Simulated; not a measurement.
AgAu: the effect of functional

AgAu:

```
CELL_PARAMETERS angstrom
1.47677 0.85261 4.79289
-1.47677 0.85261 4.79289
0.00000 -1.70523 4.79289
ATOMIC_POSITIONS crystal
Au 0.50000 0.50000 0.50000
Ag 0.00000 0.00000 0.00000
```

The cell comes from a database or a generator and needn't be the stable form of this composition.

The cell isn't the ideal one: volume scaled by 1.04.

Alike in all runs:

* Program: an electronic-structure code
* Task: single point
* Potentials or basis: built-in PAW
* k mesh: 11 × 11 × 11
* Occupations: fermi-dirac, width 0.05 eV
* Spin: no spin polarisation

```tsv
functional	cutoff	pressure (GPa)
LDA	420 eV (not typed: the program's choice for these potentials)	-13.1
PBEsol	420 eV (not typed: the program's choice for these potentials)	?
r2SCAN	500 eV (not typed: the program's choice for these potentials)	-4.7
```

Task: What does the run with functional PBEsol give?

Result: Pressure -8.8 GPa.

Caveats: the PAW data sets come from PBE, with cores solved anew for the run's functional, which leaves a small shift of forces and pressure.

Wall time of the runs with 2 atoms in the input: PBEsol single point, 4.5 s; LDA single point, 5.5 s; r2SCAN single point, 10 s. They ran on one thread of Intel Xeon at 2.3 GHz. Each time covers all that its run computed. The hosts were shared, and the program was a development build.
